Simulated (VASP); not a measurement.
**CsH: elastic constants with PBE**

The system is CsH.

```xyz
2
Lattice="3.8538 0.0000 0.0000 0.0000 3.8538 0.0000 0.0000 0.0000 3.8538" Properties=species:S:1:pos:R:3 pbc="T T T"
Cs    0.0000    0.0000    0.0000
H     1.9269    1.9269    1.9269
```

The cell comes from a database or a generator and needn't be the stable form of this composition.

```json
{"Program": "VASP 6.6.1", "Task": "elastic constants", "Functional": "PBE", "Potentials or basis": "VASP PAW PBE potentials, release 64 (Cs_sv, H)", "Cutoff": "600 eV", "k mesh": "5 × 5 × 5", "Occupations": "gaussian, width 0.01 eV", "Spin": "no spin polarisation", "Dipole correction": "no", "Ions in elastic constants": "relaxed", "Further INCAR settings": "ALGO = Normal; EDIFF = 1e-08; IBRION = 6; POTIM = 0.015; NSW = 1; ISIF = 3"}
```

```
Elastic constants C11, C12, C44                         : 40, -2, 4 GPa
Voigt bulk modulus                                      : 12 GPa
Highest phonon frequency at Γ, LO-TO splitting left out : 290 cm⁻¹
```

Phonon frequencies in cm⁻¹ (negative: imaginary):
```tsv
q point	frequencies
(0.000, 0.000, 0.000)	0 0 0 290 290 290
```

Elastic tensor in Voigt notation (GPa, in the Cartesian axes of the cell as first typed):
```
40 -2 -2  0  0  0
-2 40 -2  0  0  0
-2 -2 40  0  0  0
 0  0  0  4  0  0
 0  0  0  0  4  0
 0  0  0  0  0  4
```

Clamped-ion elastic tensor (GPa):
```
40 -2 -2  0  0  0
-2 40 -2  0  0  0
-2 -2 40  0  0  0
 0  0  0  4  0  0
 0  0  0  0  4  0
 0  0  0  0  0  4
```

It took 95 s on 1 thread of AMD EPYC 9R45 (Zen 5) (shared host), peak memory 0.18 GiB.

The run has no spin-orbit coupling, so splittings on Cs are missing.
